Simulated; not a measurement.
# GaN (F-43m), an elastic constant from a strain scan

Level of theory: DFT r2SCAN, scalar-relativistic, plane waves, PAW. The runs took a 500 eV cutoff, a Γ-centred 10×10×10 mesh and Gaussian smearing (0.05 eV). No spin polarisation. Energies are free energies at this smearing, counted from the undisturbed cell; pressure is positive in compression.

The starting cell (relaxed at this level; this zinc-blende form isn't the usual structure):

```yaml
crystal:
  lattice:
    - [0.00000, 2.24894, 2.24894]
    - [2.24894, 0.00000, 2.24894]
    - [2.24894, 2.24894, 0.00000]
  atoms:
    - { symbol: Ga, position: [0.00000, 0.00000, 0.00000] }
    - { symbol: N, position: [0.75000, 0.75000, 0.75000] }
```

The cell is strained by ε times the Voigt pattern (0, 0, 1, 0, 0, 0) (xx, yy, zz, yz, xz, xy; engineering shear) with fractional coordinates fixed. The cell holds 2 atoms in V0 = 22.75 Å³. The stress column is τ = (1/V0) dE/dε, got from the stress tensor σ (compression positive) at each point as −det(1 + εP) σ : P(1 + εP)⁻¹, with P the pattern as a tensor.

```
      ε  ΔE (meV/atom)  τ (GPa)
-0.0600         37.471  -17.854
-0.0450         20.925  -13.245
-0.0300          9.232   -8.733
-0.0150          2.289   -4.318
 0.0000          0.000   -0.001
 0.0150          2.249    4.213
 0.0300          8.934    8.323
 0.0450         19.937   12.323
 0.0525         27.019   14.281
 0.0600              ?        ?
```

Question: Which combination of elastic constants does this scan measure, and how large is it?

Answer: For small ε, τ = τ0 + Kε with K = pᵀCp, which for this pattern is C11 in the cubic axes. The parabola through τ at ε = -0.0150, 0 and 0.0150 has slope K = 284 GPa at zero. The energies per cell, E = NΔE, of the same two points give K = 2[E(ε₊)/ε₊ − E(ε₋)/ε₋]/[(ε₊ − ε₋)V0] = 284 GPa, in agreement.

Question: Predict the withheld row at ε = 0.0600 from the harmonic law, and compare.

Answer: ΔE = V0(τ0 ε + Kε²/2)/N = 36.334 meV/atom and τ = 17.06 GPa. The calculation gives 35.137 meV/atom and 16.21 GPa, a miss of 3.3 % of the harmonic energy, so the harmonic law still holds here.

Cost: 10 runs of about 1.2 core-minutes in all, on Intel Xeon Platinum 8259CL (Skylake/Cascade Lake) (shared hosts).